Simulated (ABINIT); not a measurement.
Ti2C:

```
Ti C
1.0
     1.54070    0.88952    4.81377
    -1.54070    0.88952    4.81377
     0.00000   -1.77905    4.81377
Ti C
2 1
Direct
  0.75450 0.75450 0.75450
  0.24550 0.24550 0.24550
  0.50000 0.50000 0.50000
```

The cell comes from a database or a generator and needn't be the stable form of this composition.

Base run:

* Program: ABINIT 10.8.3 (patched build)
* Functional: PBEsol
* Potentials or basis: PseudoDojo NC SR PBEsol v0.4.1 standard
* Cutoff: 1143 eV
* k mesh: 10 × 10 × 10
* Occupations: fermi-dirac, width 0.05 eV
* Spin: no spin polarisation

Its results: band gap on the k mesh none (metal or under the smearing width); pressure -4.5 GPa; largest force 0.173 eV/Å.

The run is repeated on the same cell with these changes: functional from PBEsol to r2SCAN; potentials or basis from PseudoDojo NC SR PBEsol v0.4.1 standard to JTH PAW PBE v2.0; cutoff from 1143 eV to 626 eV. What comes out?

Band gap on the k mesh none (metal or under the smearing width); pressure 3.2 GPa; largest force 0.044 eV/Å.

Caveats: the PAW data sets were made with another functional, which shifts forces and pressure a little (some runs).

Wall time of the runs with 3 atoms in the input: r2SCAN band structure, 14 min; PBEsol band structure, 16 min. They ran on one thread of Arm Neoverse V2. Launch command: `abinit run.abi > log 2>&1`. This isn't a like-for-like benchmark. The hosts were shared with other jobs, which can slow a run.
